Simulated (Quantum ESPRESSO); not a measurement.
# PbSe (Clausthalite) (Fm-3m) in Quantum ESPRESSO: further runs

One crystal, PbSe (Clausthalite), is run at these levels: PBE; tasks: band structure.

Everything below comes from runs of Quantum ESPRESSO 7.5. Logs are shortened: lines on timing, memory, paths and dates and some standing lists are left out, and cuts for length are marked.

**Measured values to compare with.**

From a printed reference work, monograph, for a bulk crystal of PbSe: band gap 0.15 eV (direct) at 4.2 K; band gap 0.28 eV (direct) at 300 K.

The results are compared with them further down.

**1. The structure**

It takes space group Fm-3m (No. 225, cubic). Conventional cell: a = 6.121 Å, b = 6.121 Å, c = 6.121 Å, α = 90.00°, β = 90.00°, γ = 90.00°. Pb (site symmetry m-3m) is surrounded by 6 Se at 3.06 Å. Se (site symmetry m-3m) is surrounded by 6 Pb at 3.06 Å.

**2. Band structure, PBE**

Contents of pw.in:

```
&CONTROL
  calculation = 'scf'
  prefix = 'pwscf'
  outdir = './tmp'
  pseudo_dir = './pseudo'
  tprnfor = .true.
  tstress = .true.
  disk_io = 'low'
/
&SYSTEM
  ibrav = 0
  nat = 2
  ntyp = 2
  ecutwfc = 45
  ecutrho = 270
  nbnd = 16
  occupations = 'smearing'
  smearing = 'fd'
  degauss = 0.00367493
/
&ELECTRONS
  conv_thr = 4d-10
  electron_maxstep = 120
  mixing_beta = 0.5
/
ATOMIC_SPECIES
Pb   207.2000 Pb.GGA_PBE-JTH.UPF
Se    78.9710 Se.GGA_PBE-JTH.UPF
CELL_PARAMETERS bohr
   0.0000000000    5.7837902633    5.7837902633
   5.7837902633    0.0000000000    5.7837902633
   5.7837902633    5.7837902633    0.0000000000
ATOMIC_POSITIONS bohr
Pb     0.0000000000    0.0000000000    0.0000000000
Se     5.7837902633    5.7837902633    5.7837902633
K_POINTS automatic
8 8 8 0 0 0
```

Contents of bands.in:

```
&CONTROL
  calculation = 'bands'
  prefix = 'pwscf'
  outdir = './tmp'
  pseudo_dir = './pseudo'
  disk_io = 'low'
  verbosity = 'high'
/
&SYSTEM
  ibrav = 0
  nat = 2
  ntyp = 2
  ecutwfc = 45
  ecutrho = 270
  nbnd = 16
  occupations = 'smearing'
  smearing = 'fd'
  degauss = 0.00367493
/
&ELECTRONS
  conv_thr = 1d-08
  electron_maxstep = 120
  mixing_beta = 0.5
  diago_full_acc = .true.
  startingwfc = 'random'
/
ATOMIC_SPECIES
Pb   207.2000 Pb.GGA_PBE-JTH.UPF
Se    78.9710 Se.GGA_PBE-JTH.UPF
CELL_PARAMETERS bohr
   0.0000000000    5.7837902633    5.7837902633
   5.7837902633    0.0000000000    5.7837902633
   5.7837902633    5.7837902633    0.0000000000
ATOMIC_POSITIONS bohr
Pb     0.0000000000    0.0000000000    0.0000000000
Se     5.7837902633    5.7837902633    5.7837902633
K_POINTS crystal
60
 0.0000000000  0.0000000000  0.0000000000 1
 0.0625000000  0.0000000000  0.0625000000 1
 0.1250000000  0.0000000000  0.1250000000 1
 0.1875000000  0.0000000000  0.1875000000 1
 0.2500000000  0.0000000000  0.2500000000 1
 0.3125000000  0.0000000000  0.3125000000 1
 0.3750000000  0.0000000000  0.3750000000 1
 0.4375000000  0.0000000000  0.4375000000 1
 0.5000000000  0.0000000000  0.5000000000 1
 0.5000000000  0.0625000000  0.5625000000 1
 0.5000000000  0.1250000000  0.6250000000 1
 0.5000000000  0.1875000000  0.6875000000 1
 0.5000000000  0.2500000000  0.7500000000 1
 0.4375000000  0.3125000000  0.7500000000 1
 0.3750000000  0.3750000000  0.7500000000 1
 0.3375000000  0.3375000000  0.6750000000 1
 0.3000000000  0.3000000000  0.6000000000 1
 0.2625000000  0.2625000000  0.5250000000 1
 0.2250000000  0.2250000000  0.4500000000 1
 0.1875000000  0.1875000000  0.3750000000 1
 0.1500000000  0.1500000000  0.3000000000 1
 0.1125000000  0.1125000000  0.2250000000 1
 0.0750000000  0.0750000000  0.1500000000 1
 0.0375000000  0.0375000000  0.0750000000 1
 0.0000000000  0.0000000000  0.0000000000 1
 0.0625000000  0.0625000000  0.0625000000 1
 0.1250000000  0.1250000000  0.1250000000 1
 0.1875000000  0.1875000000  0.1875000000 1
 0.2500000000  0.2500000000  0.2500000000 1
 0.3125000000  0.3125000000  0.3125000000 1
 0.3750000000  0.3750000000  0.3750000000 1
 0.4375000000  0.4375000000  0.4375000000 1
 0.5000000000  0.5000000000  0.5000000000 1
 0.5250000000  0.4500000000  0.5250000000 1
 0.5500000000  0.4000000000  0.5500000000 1
 0.5750000000  0.3500000000  0.5750000000 1
 0.6000000000  0.3000000000  0.6000000000 1
 0.6250000000  0.2500000000  0.6250000000 1
 0.5833333333  0.2500000000  0.6666666667 1
 0.5416666667  0.2500000000  0.7083333333 1
 0.5000000000  0.2500000000  0.7500000000 1
 0.5000000000  0.2857142857  0.7142857143 1
 0.5000000000  0.3214285714  0.6785714286 1
 0.5000000000  0.3571428571  0.6428571429 1
 0.5000000000  0.3928571429  0.6071428571 1
 0.5000000000  0.4285714286  0.5714285714 1
 0.5000000000  0.4642857143  0.5357142857 1
 0.5000000000  0.5000000000  0.5000000000 1
 0.4821428571  0.4821428571  0.5357142857 1
 0.4642857143  0.4642857143  0.5714285714 1
 0.4464285714  0.4464285714  0.6071428571 1
 0.4285714286  0.4285714286  0.6428571429 1
 0.4107142857  0.4107142857  0.6785714286 1
 0.3928571429  0.3928571429  0.7142857143 1
 0.3750000000  0.3750000000  0.7500000000 1
 0.6250000000  0.2500000000  0.6250000000 1
 0.5937500000  0.1875000000  0.5937500000 1
 0.5625000000  0.1250000000  0.5625000000 1
 0.5312500000  0.0625000000  0.5312500000 1
 0.5000000000  0.0000000000  0.5000000000 1
```

Potentials or basis: JTH 2.0 PBE.

The run is started by

```
$ OMP_NUM_THREADS=1 pw.x -in pw.in > pw.out
$ OMP_NUM_THREADS=1 pw.x -in bands.in > bands.out
```

pw.out:

```text
This program is part of the open-source Quantum ESPRESSO suite
     for quantum simulation of materials; please cite
         "P. Giannozzi et al., J. Phys.:Condens. Matter 21 395502 (2009);
         "P. Giannozzi et al., J. Phys.:Condens. Matter 29 465901 (2017);
         "P. Giannozzi et al., J. Chem. Phys. 152 154105 (2020);
     in publications or presentations arising from this work. More details at

     file Pb.GGA_PBE-JTH.UPF: wavefunction(s)  0S 6P 0P 5D 0D renormalized
     file Se.GGA_PBE-JTH.UPF: wavefunction(s)  0S 4P 0P renormalized
     Message from routine setup:
     using ibrav=0 with symmetry is DISCOURAGED, use correct ibrav instead

     G-vector sticks info
     --------------------
     sticks:   dense  smooth     PW     G-vecs:    dense   smooth      PW
     Sum        1261     835    253                29003    15665    2685

     Using Slab Decomposition

     bravais-lattice index     =            0
     lattice parameter (alat)  =       8.1795  a.u.
     unit-cell volume          =     386.9614 (a.u.)^3
     number of atoms/cell      =            2
     number of atomic types    =            2
     number of electrons       =        20.00
     number of Kohn-Sham states=           16
     kinetic-energy cutoff     =      45.0000  Ry
     charge density cutoff     =     270.0000  Ry
     scf convergence threshold =      4.0E-10
     mixing beta               =       0.5000
     number of iterations used =            8  plain     mixing
     Exchange-correlation= SLA PW PBX PBC
                           (   1   4   3   4   0   0   0)

     celldm(1)=   8.179515  celldm(2)=   0.000000  celldm(3)=   0.000000
     celldm(4)=   0.000000  celldm(5)=   0.000000  celldm(6)=   0.000000

     crystal axes: (cart. coord. in units of alat)
               a(1) = (   0.000000   0.707107   0.707107 )
               a(2) = (   0.707107   0.000000   0.707107 )
               a(3) = (   0.707107   0.707107   0.000000 )

     reciprocal axes: (cart. coord. in units 2 pi/alat)
               b(1) = ( -0.707107  0.707107  0.707107 )
               b(2) = (  0.707107 -0.707107  0.707107 )
               b(3) = (  0.707107  0.707107 -0.707107 )

     PseudoPot. # 1 for Pb read from file:
     Pb.GGA_PBE-JTH.UPF
     Pseudo is Projector augmented-wave + core cor, Zval = 14.0
     Generated using ATOMPAW code
     Shape of augmentation charge: BESSEL
     Using radial grid of 1130 points,  6 beta functions with:
                l(1) =   0
                l(2) =   0
                l(3) =   1
                l(4) =   1
                l(5) =   2
                l(6) =   2
     Q(r) pseudized with 0 coefficients

     PseudoPot. # 2 for Se read from file:
     Se.GGA_PBE-JTH.UPF
     Pseudo is Projector augmented-wave + core cor, Zval =  6.0
     Generated using ATOMPAW code
     Shape of augmentation charge: BESSEL
     Using radial grid of 1059 points,  4 beta functions with:
                l(1) =   0
                l(2) =   0
                l(3) =   1
                l(4) =   1
     Q(r) pseudized with 0 coefficients

     atomic species   valence    mass     pseudopotential
     Pb               14.00   207.20000     Pb( 1.00)
     Se                6.00    78.97100     Se( 1.00)

     48 Sym. Ops., with inversion, found

   Cartesian axes

     site n.     atom                  positions (alat units)
         1        Pb     tau(   1) = (   0.0000000   0.0000000   0.0000000  )
         2        Se     tau(   2) = (   0.7071068   0.7071068   0.7071068  )

     number of k points=    29  Fermi-Dirac smearing, width (Ry)=  0.0037
                       cart. coord. in units 2pi/alat
        k(    1) = (   0.0000000   0.0000000   0.0000000), wk =   0.0039062
        k(    2) = (   0.0883883   0.0883883  -0.0883883), wk =   0.0312500
        k(    3) = (   0.1767767   0.1767767  -0.1767767), wk =   0.0312500
        k(    4) = (   0.2651650   0.2651650  -0.2651650), wk =   0.0312500
        k(    5) = (  -0.3535534  -0.3535534   0.3535534), wk =   0.0156250
[... 49 lines left out ...]

          k = 0.1768 0.0000 0.0000 (  1965 PWs)   bands (ev):

    -9.0763  -9.0738  -9.0649  -9.0649  -9.0635  -5.6727   1.0047   5.6596
     5.6596   6.6658  10.4268  12.3335  12.3335  13.3714  15.3148  15.3148

          k = 0.2652 0.0884-0.0884 (  1971 PWs)   bands (ev):
[... 21 lines left out ...]
    -9.0857  -9.0822  -9.0675  -9.0536  -9.0467  -5.1600  -0.1514   5.1035
     6.3763   7.3118   8.9706   9.8861  11.6410  14.7004  15.4090  17.2577

          k = 0.0000-0.1768 0.1768 (  1971 PWs)   bands (ev):

    -9.0751  -9.0747  -9.0703  -9.0641  -9.0554  -5.5243   0.5859   5.4091
     6.2219   6.7541  10.1342  10.7248  12.0319  14.3520  14.7028  15.7991

          k = 0.3536 0.0000 0.0000 (  1996 PWs)   bands (ev):

    -9.1138  -9.0802  -9.0568  -9.0494  -9.0494  -5.2236   0.3837   5.1580
     5.1580   6.1309  10.1624  12.3330  12.5250  12.5250  17.2721  17.4135

          k = 0.4419 0.0884-0.0884 (  1978 PWs)   bands (ev):
[... 11 lines left out ...]
    -9.1271  -9.0751  -9.0604  -9.0490  -9.0383  -4.5508  -0.6418   3.9156
     5.6308   6.2056   9.9520  10.5895  12.4190  15.2504  16.6986  17.0107

          k = 0.0000-0.3536 0.3536 (  1971 PWs)   bands (ev):

    -9.1049  -9.0801  -9.0603  -9.0490  -9.0477  -4.8135  -0.4773   4.2483
     6.1577   6.9961   9.1449   9.9341  12.2065  15.8299  15.8996  17.3228

          k = 0.5303-0.0000 0.0000 (  1976 PWs)   bands (ev):

    -9.1675  -9.0866  -9.0500  -9.0332  -9.0332  -4.6644   0.2072   3.8955
     4.7036   4.7036  11.6918  12.4730  13.0629  13.0629  18.4461  18.5250

          k =-0.0884-0.6187 0.6187 (  1977 PWs)   bands (ev):

    -9.1777  -9.0842  -9.0525  -9.0314  -9.0291  -4.4548   0.0850   3.1815
     4.7037   4.8218  11.6452  12.7705  12.9025  13.4335  19.1820  19.3092

          k = 0.0000-0.5303 0.5303 (  1954 PWs)   bands (ev):

    -9.1605  -9.0732  -9.0618  -9.0388  -9.0324  -4.4047  -0.2852   3.1854
     5.0365   5.3653  11.1553  11.7769  13.2008  13.6164  17.9373  18.1026

          k =-0.7071 0.0000 0.0000 (  1964 PWs)   bands (ev):

    -9.1936  -9.0892  -9.0472  -9.0264  -9.0264  -4.3933   0.3689   2.7783
     4.5273   4.5273  11.4775  13.3774  13.3774  13.8066  19.1774  19.4281

          k = 0.3536 0.1768 0.0000 (  1974 PWs)   bands (ev):

    -9.1056  -9.0735  -9.0696  -9.0499  -9.0451  -5.1111   0.0048   4.8629
     5.7911   6.5473   9.7027  10.9024  11.9969  13.7575  16.7017  17.3309

          k =-0.2652-0.4419 0.6187 (  1968 PWs)   bands (ev):
[... 16 lines left out ...]
    -9.1533  -9.0697  -9.0651  -9.0461  -9.0298  -4.4320  -0.3405   3.5489
     4.1997   6.4037  10.1605  12.1759  12.8121  14.3622  16.6243  19.4242

          k = 0.0000-0.3536 0.5303 (  1970 PWs)   bands (ev):

    -9.1383  -9.0724  -9.0582  -9.0544  -9.0337  -4.4942  -0.4796   3.7281
     4.5337   6.9162   9.4331  11.7825  12.5701  15.5254  15.6022  18.4514

          k =-0.7071 0.1768-0.0000 (  1964 PWs)   bands (ev):

    -9.1771  -9.0805  -9.0553  -9.0360  -9.0264  -4.3793   0.0202   2.9830
     4.1977   5.5236  11.5927  11.8902  13.4781  13.9123  17.9232  19.4210

          k =-0.7071 0.3536 0.0000 (  1964 PWs)   bands (ev):

    -9.1576  -9.0662  -9.0587  -9.0587  -9.0264  -4.3645  -0.2630   3.5325
     3.5325   6.9714   9.6494  12.7146  12.7146  15.5203  15.5203  19.6488

     the Fermi energy is     7.9081 ev

!    total energy              =   -1059.96177864 Ry
     total all-electron energy =     -1059.961779 Ry
     estimated scf accuracy    <          1.1E-10 Ry
     smearing contrib. (-TS)   =      -0.00002430 Ry
     internal energy E=F+TS    =   -1059.96175434 Ry

     The total energy is F=E-TS. E is the sum of the following terms:
     one-electron contribution =     -35.73175534 Ry
     hartree contribution      =      41.74278650 Ry
     xc contribution           =     -29.06319296 Ry
     ewald contribution        =    -107.78080369 Ry
     one-center paw contrib.   =    -929.12878885 Ry

     convergence has been achieved in  10 iterations

     negative rho (up, down):  4.900E-04 0.000E+00

     Forces acting on atoms (cartesian axes, Ry/au):

     atom    1 type  1   force =     0.00000000    0.00000000   -0.00000000
     atom    2 type  2   force =     0.00000000   -0.00000000    0.00000000

     Total force =     0.000000     Total SCF correction =     0.000000

     Computing stress (Cartesian axis) and pressure

     negative rho (up, down):  4.900E-04 0.000E+00
          total   stress  (Ry/bohr**3)                   (kbar)     P=       24.51
   0.00016662   0.00000000  -0.00000000           24.51        0.00       -0.00
   0.00000000   0.00016662  -0.00000000            0.00       24.51       -0.00
  -0.00000000  -0.00000000   0.00016662           -0.00       -0.00       24.51

=------------------------------------------------------------------------------=
   JOB DONE.
=------------------------------------------------------------------------------=
```

Wall time 78 s (1 thread of Arm Neoverse V1, shared host); peak memory 0.16 GiB.

Results:

- Free energy: -14421.5147 eV
- Pressure: 2.5 GPa
- Band gap on the k mesh: 0.29 eV, direct
- Band gap along the path: 0.29 eV, direct

Levels at the corners of the path, in eV from the valence-band top:
| point | band 8 | band 9 | band 10 | band 11 | band 12 | band 13 |
| --- | --- | --- | --- | --- | --- | --- |
| Γ | -1.88 | -1.88 | -1.88 | 4.72 | 4.72 | 4.72 |
| X | -4.99 | -3.24 | -3.24 | 3.71 | 5.61 | 5.61 |
| W | -4.23 | -4.23 | -0.79 | 1.88 | 4.95 | 4.95 |
| K | -4.58 | -2.73 | -2.40 | 3.39 | 4.01 | 5.44 |
| Γ | -1.88 | -1.88 | -1.88 | 4.72 | 4.72 | 4.72 |
| L | -1.46 | -1.46 | 0.00 | 0.29 | 1.69 | 1.69 |
| U | -4.58 | -2.73 | -2.40 | 3.39 | 4.01 | 5.44 |
| W | -4.23 | -4.23 | -0.79 | 1.88 | 4.95 | 4.95 |
| L | -1.46 | -1.46 | 0.00 | 0.29 | 1.69 | 1.69 |
| K | -4.58 | -2.73 | -2.40 | 3.39 | 4.01 | 5.44 |
| U | -4.58 | -2.73 | -2.40 | 3.39 | 4.01 | 5.44 |
| X | -4.99 | -3.24 | -3.24 | 3.71 | 5.61 | 5.61 |

Caveat: the cutoff is low for these files, which shifts pressure and relaxed volume; spin-orbit coupling is left out, which as a rule narrows the gap of such compounds by several tenths of an eV.

(Continued in part 2 of 2.)
